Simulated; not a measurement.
**SrCd: restoring forces**

SrCd is deformed so: atom 2 (Cd) moved by (0.085, 0.085, 0.000) Å. What stress and forces result, by LAPW, PAW and all-electron datasets made for the crystal?

Computed with an electronic-structure code (DFT r²SCAN, scalar-relativistic, unless a step's input says otherwise).

**1. The starting structure**

Symmetry: Pm-3m, No. 221, cubic system. Conventional cell: a = 4.036 Å, b = 4.036 Å, c = 4.036 Å, α = 90.00°, β = 90.00°, γ = 90.00°. Sr (site symmetry m-3m) has 8 Cd at 3.49 Å as nearest neighbours. Cd (site symmetry m-3m) is surrounded by 8 Sr at 3.49 Å.

Coordinates:

```cif
data_structure
_symmetry_space_group_name_H-M 'Pm-3m'
_symmetry_Int_Tables_number 221
_cell_length_a 4.0356
_cell_length_b 4.0356
_cell_length_c 4.0356
_cell_angle_alpha 90.000
_cell_angle_beta 90.000
_cell_angle_gamma 90.000
_cell_volume 65.73
loop_
_atom_site_label
_atom_site_type_symbol
_atom_site_symmetry_multiplicity
_atom_site_Wyckoff_symbol
_atom_site_fract_x
_atom_site_fract_y
_atom_site_fract_z
_atom_site_occupancy
Sr1 Sr 1 b 0.50000 0.50000 0.50000 1
Cd1 Cd 1 a 0.00000 0.00000 0.00000 1
```

The file gives the conventional cell by its symmetry; the runs use the cell typed in the input.

Atoms are numbered in the order of the input: Sr1, Cd2.

**2. The deformed structure**

Space group Pm-3m before, Amm2 after.

**3. Full-potential LAPW**

input.yaml

```yaml
crystal:
  lattice:
    - [4.03562997, 0.0, 0.0]
    - [0.0, 4.03562997, 0.0]
    - [0.0, 0.0, 4.03562997]
  atoms:
    - { symbol: Sr, position: [0.5, 0.5, 0.5] }
    - { symbol: Cd, position: [0.0210259614, 0.0210259614, 0.0] }
kpoints:
  mp_grid: { grid: [9, 9, 9] }
scf:
  occupations: { method: fermi_dirac, width: 0.05 }
hamiltonian:
  xc: r2scan
  pseudopotentials: { kind: all_electron, lapw: { basis_error: 0.0005 } }
output:
  forces: true
  stress: true
  eigenvalues: true
```

Started as:

```sh
> dft run input.yaml --threads 1 --pin off --max-ram 2048MiB --backend cpu --events-out ev --progress --plain --runs-dir out
```

**4. Frozen-core PAW**

Edit input.yaml of step 3 so:

```diff
@@ -14,3 +14,3 @@
   xc: r2scan
-  pseudopotentials: { kind: all_electron, lapw: { basis_error: 0.0005 } }
+  pseudopotentials: { kind: paw }
 output:
@@ -19 +19,2 @@
   eigenvalues: true
+  efg: { contact_densities: true }
```

**5. All-electron PAW on datasets made for the crystal**

Edit input.yaml of step 4 so:

```diff
@@ -14,3 +14,3 @@
   xc: r2scan
-  pseudopotentials: { kind: paw }
+  pseudopotentials: { kind: all_electron, datasets: crystal }
 output:
```

(Steps that only read results are left out.)

Before running it: what results should come out? Wanted: pressure; largest shear or deviatoric stress; force on Cd2 along the move.

The runs gave:

```
                                 quantity                                           value
                                 pressure  LAPW 0.19, PAW 0.18, crystal datasets 0.18 GPa
largest shear or deviatoric stress (LAPW)                                        0.11 GPa
              force on Cd2 along the move                                     -0.236 eV/Å
```

**Reading.** Cd2 feels a force against its move, a stiffness of 1.97 eV/Å² with all periodic images moving together. No run of the undeformed cell stands beside it, so the pressure holds what the given cell had before the change. PAW: stress within 0.01 GPa of LAPW, forces within 1 meV/Å. Crystal datasets: stress within 0.01 GPa of LAPW, forces within 1 meV/Å.

Time and hardware: 3 timed runs behind this (inputs of 2 atoms) needed 25 to 67 s of wall time each, on one thread of Intel Xeon Platinum 8488C (Sapphire Rapids). The hosts were shared, so the times are rough. The program was a development build.
